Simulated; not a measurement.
Here is a calculation.

The input input.yaml:

```yaml
crystal:
  lattice:
    - [2.3988000139, 1.3849478338, 4.4627087]
    - [-2.3988000139, 1.3849478338, 4.4627087]
    - [0.0, -2.7698956675, 4.4627087]
  atoms:
    - { symbol: Al, position: [0.69319815, 0.69319815, 0.69319815] }
    - { symbol: Al, position: [0.30680185, 0.30680185, 0.30680185] }
    - { symbol: Al, position: [0.5, 0.5, 0.5] }
    - { symbol: Al, position: [0.0, 0.0, 0.0] }
    - { symbol: O, position: [0.10797252, 0.39603771, 0.72036147] }
    - { symbol: O, position: [0.27963853, 0.89202748, 0.60396229] }
    - { symbol: O, position: [0.60396229, 0.27963853, 0.89202748] }
    - { symbol: O, position: [0.39603771, 0.72036147, 0.10797252] }
    - { symbol: O, position: [0.72036147, 0.10797252, 0.39603771] }
    - { symbol: O, position: [0.89202748, 0.60396229, 0.27963853] }
hamiltonian:
  xc: pbe
  pseudopotentials: { kind: paw }
kpoints:
  mp_grid: { grid: [7, 7, 7] }
scf:
  occupations: { method: fermi_dirac, width: 0.05 }
output:
  forces: true
  stress: true
  eigenvalues: true
relax:
  f_tol: 0.01
  max_steps: 40
  cell: { stress_tol: 0.05 }
```

Potentials or basis: built-in PAW.

Run with:

```console
$ dft run input.yaml --threads 4 --pin off --max-ram 11264MiB --backend cpu --events-out ev --progress --plain --runs-dir out
```

(1) Predict the relaxed volume.

(2) Estimate the relaxed cell.

(3) What does it give for the space group after relaxing (to 0.05 Å)?

(4) What does it give for the band gap on the k mesh?

Results:

(1) 9.21 Å³/atom.

(2) a = 5.320 Å, b = 5.320 Å, c = 5.320 Å, α = 54.23°, β = 54.23°, γ = 54.23°.

(3) R-3 (No. 148).

(4) 5.66 eV, indirect (least direct gap 5.68 eV).

Caveat: odd divisions of the mesh miss points on the zone boundary, where band edges often lie, so the gap on the mesh can be too wide; the plane-wave basis is chosen anew once the cell has moved, so the energies of steps on either side of that aren't comparable; the pressure holds a Pulay correction of +0.8 GPa for the finite cutoff.

A run of the PBE cell relaxation behind this (10 atoms in its input) took 19 s (wall time) on 4 threads of Arm Neoverse V2, with a peak memory of 0.49 GiB. The host was shared with other jobs. The program was a development build.
